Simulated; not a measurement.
Settings compared: CdBiClO2

Run with:

```bash
dft run input.yaml --threads 1 --pin off --max-ram 2560MiB --backend cpu --events-out ev --progress --plain --runs-dir out
```

input.yaml:

```yaml
crystal:
  lattice:
    - [7.568721, 0.0, 0.0]
    - [0.0, 4.129291, 0.0]
    - [-1.208015, 0.0, 5.922211]
  atoms:
    - { symbol: O, position: [0.864, 0.25, 0.513] }
    - { symbol: O, position: [0.136, 0.75, 0.487] }
    - { symbol: O, position: [0.4, 0.25, 0.555] }
    - { symbol: O, position: [0.6, 0.75, 0.445] }
    - { symbol: Cl, position: [0.8182, 0.75, 0.036] }
    - { symbol: Cl, position: [0.1818, 0.25, 0.964] }
    - { symbol: Cd, position: [0.9092, 0.75, 0.6637] }
    - { symbol: Cd, position: [0.0908, 0.25, 0.3363] }
    - { symbol: Bi, position: [0.5954, 0.25, 0.3101] }
    - { symbol: Bi, position: [0.4046, 0.75, 0.6899] }
  symmetry: { tolerance: 0.0003 }
kpoints:
  mp_grid: { grid: [3, 4, 3], shift: [0, 0, 0] }
magnetization:
  spin_polarized: false
scf:
  occupations: { method: fermi_dirac }
hamiltonian:
  pseudopotentials: { kind: paw }
  xc: pbe
basis:
  ecutwfc: 420
output:
  forces: true
  stress: true
  eigenvalues: true
```

Origin of the cell: a database entry, scaled a little.

The smearing width isn't typed, so it takes its default of 0.1 eV.

Output of this run (shortened):

```
Pseudopotentials: kind: paw
Pseudopotential: O, paw, valence charge 6, recommended cutoff 420 eV (normal), O.paw
Pseudopotential: Cl, paw, valence charge 7, recommended cutoff 420 eV (normal), Cl.paw
Pseudopotential: Cd, paw, valence charge 20, recommended cutoff 420 eV (normal), Cd.paw
Pseudopotential: Bi, paw, valence charge 15, recommended cutoff 420 eV (normal), Bi.paw
Functional definition: PBE
  exchange = pbe_x(kappa = kappa, mu = beta*pi^2/3)
  correlation = pbe_c(beta = beta)
Crystal: 10 atoms, lattice volume = 185.090 Å³
Basis set: ecut = 420 eV, 3597 PW (Γ), exchange–correlation on 108×60×90 points (8 copies of the dense FFT grid, shifted against one another)
Bands: 65, of which v1, the nominal top of the filled ones, is band 54 counted from 1 (53 counted from 0)
Symmetry: 4 space group operations
[… 10 lines left out …]
Initial density: superposition of atomic densities (neutral atoms: chi_scale 0, normalization atom), corrected by the library's trained network
Functional: x = pbe(κ = 0.804, μ = 0.219515), c = pbe(β = 0.066725)
SCF iter   1: F=—  HF=-45732.444159 eV  Δρ=1.84e-3  dr2=6.06e-3  defer=1
SCF iter   2: F=—  HF=-45732.446949 eV  Δρ=9.99e-4  dr2=1.11e-3  defer=2
SCF iter   3: F=—  HF=-45732.447278 eV  Δρ=4.76e-4  dr2=3.95e-4
SCF iter   4: F=—  HF=-45732.447427 eV  Δρ=1.33e-4  dr2=3.41e-5
SCF iter   5: F=—  HF=-45732.447532 eV  Δρ=6.92e-5  dr2=9.35e-6
SCF iter   6: F=—  HF=-45732.447534 eV  Δρ=2.81e-5  dr2=1.45e-6
SCF iter   7: F=—  HF=-45732.447536 eV  Δρ=7.36e-6  dr2=1.31e-7
SCF iter   8: F=-45732.447536 eV  HF=-45732.447536 eV  Δρ=1.83e-6  dr2=8.99e-9
SCF 1 converged in 8 iterations: F = -45732.447536 eV  dr2 = 8.99e-9
SCF converged after 8 iterations
Free energy (F): -45732.447536 eV
Harris-Foulkes:  -45732.447536 eV  (|F-HF|=1.97e-8)
Internal energy: -45732.447536 eV  (E = F + TS)
E sigma→0 (E₀):  -45732.447536 eV
Entropy (-TS):   -0.000000 eV (-0.000 meV/atom)
Fermi energy:    9.268349 eV
--- Per-component energies (eV) ---
  E_band       = -1162.892641
  E_kinetic    = 2638.281162
  E_local      = -13737.898139  (includes V_loc(G=0)·N_el)
  E_nonlocal   = 1450.249917
  E_hartree    = 5818.815846
  E_xc         = -1165.936815
  E_vxc        = -1352.894386  (∫ρ·V_xc dr)
  E_paw        = -31449.387701  (= ΣΔE_a)
  E_vpaw       = -1798.268334  (= ΣTr[D̂ρ^β])
  E_aug_tail   = 0.008917  (compensation charges beyond the density's cutoff)
  E_ewald      = -9286.580722
  E_smearing   = -0.000000  (= −TS)
  Σ components = -45732.447536   (vs F -45732.447536, Δ=0.00e0)
--- Forces (eV/Å), atoms counted from 1 ---
  atom   1  O     -0.956032     0.000000    -0.155754
  atom   2  O      0.956032    -0.000000     0.155754
  atom   3  O      0.759093     0.000000    -0.728039
[… 2 lines left out …]
  atom   6  Cl     0.367789     0.000000    -0.161954
  atom   7  Cd    -0.050738    -0.000000     0.171664
  atom   8  Cd     0.050738     0.000000    -0.171664
  atom   9  Bi     0.398763     0.000000    -0.444035
  atom  10  Bi    -0.398763    -0.000000     0.444035
  max |Σ_I F_I| component: 1.11e-16 eV/Å
--- Stress (GPa, compression-positive) ---
        3.271976       0.000000      -0.918328
        0.000000       6.868583      -0.000000
       -0.918328      -0.000000       4.627371
  P = ⅓ Tr σ = 4.9226 GPa (49.226 kbar)
```

The same input was run again with these changes:

1. `hamiltonian.dispersion` default → d4; `scf.mixing.algorithm` default → broyden; `scf.mixing.beta` default → 0.2; `scf.mixing.ndim` default → 8
2. `scf.lower_state_search` default → light; `scf.occupations.method` fermi_dirac → methfessel_paxton; `scf.occupations.width` default → 0.025
3. `accuracy` default → high; `basis.ecutwfc` 420 → "36.7 Ry"; `kpoints.mp_grid.shift` [0, 0, 0] → [0.5, 0.5, 0.5]
4. `basis.ecutwfc` 420 → "18.4 Ry"

```json
{"run": "base", "end": "converged", "SCF iterations": "8", "P (GPa)": "4.92", "max force component (eV/Å)": "0.956", "moment (μB)": "–", "ΔE(σ→0) (meV/atom)": "0"}
{"run": "1", "end": "converged", "SCF iterations": "9", "P (GPa)": "2.59", "max force component (eV/Å)": "0.957", "moment (μB)": "–", "ΔE(σ→0) (meV/atom)": "–"}
{"run": "2", "end": "converged", "SCF iterations": "8", "P (GPa)": "4.92", "max force component (eV/Å)": "0.956", "moment (μB)": "–", "ΔE(σ→0) (meV/atom)": "0.00"}
{"run": "3", "end": "converged", "SCF iterations": "11", "P (GPa)": "4.92", "max force component (eV/Å)": "0.957", "moment (μB)": "–", "ΔE(σ→0) (meV/atom)": "-3.18"}
{"run": "4", "end": "converged", "SCF iterations": "8", "P (GPa)": "2.87", "max force component (eV/Å)": "1.000", "moment (μB)": "–", "ΔE(σ→0) (meV/atom)": "1211.39"}
```

Energies are compared only where functional, datasets, charge and starting cell are the same.

Not properties of the system: run 4 (too coarse or loose: `basis.ecutwfc` = "18.4 Ry").

Caveats of the base run: no spin-orbit coupling, though heavy elements are present.

Run 4: the cutoff lies below the datasets' advice.

The base run took 23 s on 1 thread of Arm Neoverse N1 (shared host), peak memory 0.49 GiB, from the program's own first density.
